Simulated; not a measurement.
# How far is PAW off for Te2Au?

```
Te Au
1.0
     3.62209   -2.10455    0.00000
     3.62209    2.10455    0.00000
    -0.01077    0.00000    5.19449
Te Au
2 1
Cartesian
  2.3054 0.0000 1.5018
  4.9280 0.0000 3.6927
  0.0000 0.0000 0.0000
```

Atoms are numbered in the order listed.

The cell is the one relaxed in the Materials Project (mp-567525), not relaxed further here; entries there can be hypothetical.

Spin–orbit coupling is left out, though it moves levels of the heavy atoms by tenths of an eV or more.

Methods: DFT, LDA, PAW with the program's default frozen-core files, scalar-relativistic; DFT, LDA, all-electron PAW with datasets made for the crystal, scalar-relativistic; DFT, LDA, all-electron LAPW, scalar-relativistic.

For PAW: a Γ-centred 10×10×7 k mesh, Fermi–Dirac smearing of 0.03 eV, cutoff 420 eV, no spin polarisation; the PAW files were made with PBE, and the program remakes their frozen cores for this functional. The crystal-made all-electron datasets (AE datasets) take a cutoff of 240 eV at this cell. LAPW targets a basis error of 0.5 meV/atom. The runs share mesh, smearing and spin set-up. Plane-wave (PAW) pressures include the program's estimate of the Pulay term.

Stress and pressure are positive in compression.

Levels count from the Fermi level.

```csv
quantity,PAW,AE datasets,LAPW
pressure (GPa),-4.24,-4.22,-4.22
stress xx (GPa),-3.92,-3.90,-3.90
stress yy (GPa),-4.33,-4.31,-4.30
stress zz (GPa),-4.46,-4.45,-4.45
stress xz (GPa),0.11,0.11,0.11
"force on Te1, z (eV/Å)",-0.163,-0.163,-0.164
highest filled level at M2 (eV),-0.988,-0.989,-0.989
lowest empty level at M2 (eV),0.083,0.084,0.084
highest filled level at Y2 (eV),-0.533,-0.533,-0.533
lowest empty level at Y2 (eV),1.740,1.741,1.741
highest filled level at Γ (eV),-0.005,-0.005,-0.005
lowest empty level at Γ (eV),0.061,0.061,0.061
```

PAW's pressure differs from the LAPW value by -0.02 GPa. Datasets made for the crystal and LAPW share parts of one code, so their agreement isn't an independent check.

Cost: 3 timed runs behind this (inputs of 3 atoms) took 31 s to 2.2 min of wall time each, on one thread (processor not recorded). The program was a development build.
